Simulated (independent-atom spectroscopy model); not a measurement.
k-ratios are calculated against notional pure-element standards by Monte Carlo with 8000 tracks; absorption is included, secondary fluorescence is not, and H to Be give no line.

Q: At 20 keV and take-off angle 40° a compound of density 7.867 g/cm³ gives the k-ratios Nb Lα 0.441, Ni Kα 0.290, P Kα 0.121. It holds only these elements. What is its simplest formula?

A: The composition follows by iterating the matrix correction: Nb₅Ni₄P₄, with mass fractions Nb 56.4 %, Ni 28.5 %, P 15.1 %. The matrix corrections, mass fraction over k-ratio, are Nb 1.28, Ni 0.98, P 1.24; the escaping fractions of the generated X-rays are Nb 0.62, Ni 0.96, P 0.65.

Run: 0.97 s of CPU time on 1 thread of Intel(R) Xeon(R) Processor @ 2.60GHz (shared host), peak memory 0.87 GiB. The time includes the standards where they had not yet been cached.
